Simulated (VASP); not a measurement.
The system is NbRh.

```
Rh Nb
1.0
     2.84200    0.00000    0.00000
     0.00000    2.84200    0.00000
     0.00000    0.00000    3.80900
Rh Nb
1 1
Direct
  0.50000 0.50000 0.50000
  0.00000 0.00000 0.00000
```

| Item | Value |
| --- | --- |
| Program | VASP 6.6.1 |
| Task | single point |
| Functional | PBE |
| Potentials or basis | VASP PAW PBE potentials, release 64 (Rh_pv, Nb_sv) |
| Cutoff | 900 eV |
| k mesh | 20 × 20 × 15 |
| Occupations | fermi-dirac, width 0.05 eV |
| Spin | no spin polarisation |

On this cell: pressure 7.4 GPa; largest force under 0.003 eV/Å; band gap on the k mesh none (metal or under the smearing width).

The same run follows on a disturbed copy (grid = ENCUT=900 k=20x20x15 ISMEAR=-1 SIGMA=0.05 PREC=Accurate EDIFF=1e-08 LREAL=False ADDGRID=False LASPH=True; atoms moved at random, drawn with an rms of 0.1 Å):

```xyz
2
Lattice="2.8420 0.0000 0.0000 0.0000 2.8420 0.0000 0.0000 0.0000 3.8090" Properties=species:S:1:pos:R:3 pbc="T T T"
Rh    1.4115    1.4139    1.8242
Nb    0.0435    0.0521   -0.0307
```

Q: What changes?

A: The energy (extrapolated to zero smearing) moves by +12.9 meV/atom; pressure 8.0 GPa; largest force 0.598 eV/Å; band gap on the k mesh none (metal or under the smearing width).

Forces in eV/Å, atoms in the order of the input:
```
Rh   0.245  0.274  0.471
Nb  -0.245 -0.274 -0.471
```

Stress tensor (GPa, compression positive):
```
7.32 0.02 0.36
0.02 7.31 0.40
0.36 0.40 9.43
```

Time and hardware: of two timed runs behind this (PBE single point; inputs of 2 atoms), the shorter took 5.3 min of wall time and the longer 30 min, on one MPI rank of Intel Xeon 6975P-C (Granite Rapids). Launch command: `mpirun -np 1 vasp_std > vasp.out`. The hosts were shared with other jobs.
